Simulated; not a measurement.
# Epitaxial strain in ZrOs: moduli and critical thickness

All numbers below come from DFT r2SCAN, scalar-relativistic, plane waves, PAW. Run with 500 eV cutoff, 16×16×16 k-mesh, Gaussian smearing of 0.10 eV, no spin polarisation.

The relaxed crystal:

```
CELL_PARAMETERS angstrom
3.27293 0.00000 0.00000
0.00000 3.27293 0.00000
0.00000 0.00000 3.27293
ATOMIC_POSITIONS crystal
Zr 0.50000 0.50000 0.50000
Os 0.00000 0.00000 0.00000
```

The a-b plane is strained alike in both directions, as on a substrate, while c and the atoms relax within the symmetry that the strain leaves. Stress is positive in compression; energies are free energies at the smearing used, per atom. In a metal the modulus and the response of c depend on the k mesh and the smearing, and in simple metals such as Al they can be off by tens of per cent.

Spin–orbit coupling is left out, which can shift energies with elements as heavy as these.

```tsv
strain (%)	c (Å)	σ in plane (GPa)	ΔE (meV/atom)
-3.0	3.3448	14.02	45.01
-2.0	3.3193	9.21	19.77
-1.0	3.2959	4.48	4.90
+0.0	3.2729	0.07	0.00
+1.0	3.2526	-4.25	4.63
+2.0	3.2338	-8.41	18.62
+3.0	3.2162	-12.28	41.54
```

Question: Get the biaxial modulus twice, from the stresses and from the energies of the innermost pair.

Answer: From stress: M = −Δσ/Δε = (4.48 − (-4.25)) / 0.020 = 437 GPa. Two in-plane directions each store σε/2, so the energy density is Mε²: M = (mean ΔE)/(V ε²) = 4.76 meV / (17.530 Å³ × 0.010²) × 0.16022 GPa Å³/meV = 435 GPa. The two agree.

Question: How well does Mε², with M from the stresses, predict the outermost points?

Answer: 43.0 meV predicted against 45.0 computed at -3.0 %; 43.0 meV predicted against 41.5 computed at +3.0 %. The departures hold terms beyond second order and the noise of the energies.

Question: How does c respond, and up to what thickness can a film with 1 % or 2 % misfit stay coherent on a thick substrate?

Answer: c answers with ε_c = −0.66 ε. In an isotropic solid that ratio is 2ν/(1 − ν), so ν = r/(2 + r) = 0.25. A film of thickness h stores Mε²h per area, 43.7 mJ/m² per nm at 1 %. The Matthews–Blakeslee balance for pure edge misfit dislocations, h = b/(8πf(1 + ν)) × (ln(h/b) + 1), with b taken as the in-plane vector a = 3.27 Å, solved by iteration, gives 3.5 nm at f = 1 % and 1.2 nm at 2 %. This is an isotropic estimate in which the moduli cancel; the real Burgers vector, glide system, anisotropy and slow kinetics can shift it by a factor of a few, mostly upward.

Wall times with 2 atoms in the input, where recorded: r2SCAN single point, 11 s on one thread of Arm Neoverse V1; r2SCAN cell relaxation (6 runs), 2 to 2.3 min each on one thread of Arm Neoverse V2. Launch command: `dft run input.yaml --threads 1 --pin off --max-ram 2560MiB --backend cpu --events-out ev --progress --plain --runs-dir out`. This isn't a like-for-like benchmark. The hosts were shared, and the program was a development build.
